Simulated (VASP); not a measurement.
Here is a VASP 6.6.1 calculation.

Contents of INCAR:

```
SYSTEM = K2PtC2
  PREC = Accurate
  ENCUT = 520
  EDIFF = 1E-6
  ISMEAR = 0
  SIGMA = 0.05
  LREAL = .FALSE.
  LASPH = .TRUE.
  NELM = 100
  ALGO = Normal
  ISIF = 2
  LWAVE = .FALSE.
  LCHARG = .FALSE.
  GGA = PE
  NBANDS = 26
```

File KPOINTS:

```
regular mesh
0
G
  6 6 6
  0 0 0
```

File POSCAR:

```
K2PtC2
1.0
    4.8814223548      0.0000000000      0.0000000000
   -2.4407111774      4.2274357658      0.0000000000
    0.0000000000      0.0000000000      5.1945433000
K Pt C
2 1 2
Direct
    0.3333333333      0.6666666667      0.7782377300
    0.6666666667      0.3333333333      0.2217622700
    0.0000000000      0.0000000000      0.5000000000
    0.0000000000      0.0000000000      0.8778865300
    0.0000000000      0.0000000000      0.1221134700
```

Potentials or basis: VASP PAW PBE potentials, release 64 (K_sv, Pt, C).

The run is started by

```console
$ cat potpaw_PBE.64/K_sv/POTCAR potpaw_PBE.64/Pt/POTCAR potpaw_PBE.64/C/POTCAR > POTCAR
$ mpirun -np 1 vasp_std > vasp.out
```

Problem. What does it give for the band gap on the k mesh?

Solution. 1.06 eV, indirect (least direct gap 1.10 eV).

Problem. What does it give for the pressure?

Solution. 4.8 GPa.

Problem. What does it give for the largest force?

Solution. 0.164 eV/Å.

Stress tensor (GPa, compression positive):
```
5.08 0.00 0.00
0.00 5.08 0.00
0.00 0.00 4.19
```

Caveat: spin-orbit coupling is left out, which moves the levels of the heavy elements. A k mesh can miss the band edges.

Cost: the PBE single point behind this (5 atoms in its input) took 57 s on one MPI rank of AMD EPYC 9R14 (Zen 4). The host was shared with other jobs.
